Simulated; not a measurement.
# Stress against strain in NbN

```xyz
2
Lattice="0.0000 2.1945 2.1945 2.1945 0.0000 2.1945 2.1945 2.1945 0.0000" Properties=species:S:1:pos:R:3 pbc="T T T"
Nb    2.1945    2.1945    2.1945
N     0.0000    0.0000    0.0000
```

Atoms are numbered in the order listed.

The geometry is COD entry 1538667, unchecked; take it as a test cell.

All numbers below come from DFT, LDA, all-electron LAPW, scalar-relativistic.

Sampling and basis: a Γ-centred 13×13×13 k mesh, Fermi–Dirac smearing of 0.08 eV, basis error target 0.25 meV/atom, no spin polarisation.

The strain is applied along the Cartesian axes of the cell as listed (γ is the engineering shear, twice εxy = εyz = εzx). Fractional coordinates are held (clamped ions).

σ is the change of stress from the unstrained cell, whose pressure is -7.66 GPa (positive in compression); in σ tension is positive, so slopes are stress–strain coefficients at that pressure. In a metal the k mesh adds noise.

Only quantities that a quadratic follows smoothly over the whole series are listed; rougher ones are left out.

```tsv
γ	σxy (GPa)
-0.0300	-2.88
-0.0100	-0.97
0.0000	0.00
0.0100	0.93
0.0200	1.82
0.0300	2.68
```

Question: Fit the series and read off the stiffness at zero strain.

Answer: Least-squares fits y = p0 + p1 x + p2 x² to the rows give σxy (GPa): p1 = 93, p2 = -100. So C44 (clamped ions) = 93 GPa.

Question: One run, at γ = -0.0200, is withheld. Predict its row.

Answer: The fits give -1.91; the run gave -1.96.

Timing: 7 timed runs behind this (inputs of 2 atoms) took 32 to 70 s of wall time each (median 54 s), on one thread of various Arm Neoverse and Intel Xeon processors. Launch command: `dft run input.yaml --threads 1 --pin off --max-ram 3072MiB --backend cpu --events-out ev --progress --plain --runs-dir out`. The hosts were shared, so the times are rough. The program was a development build.
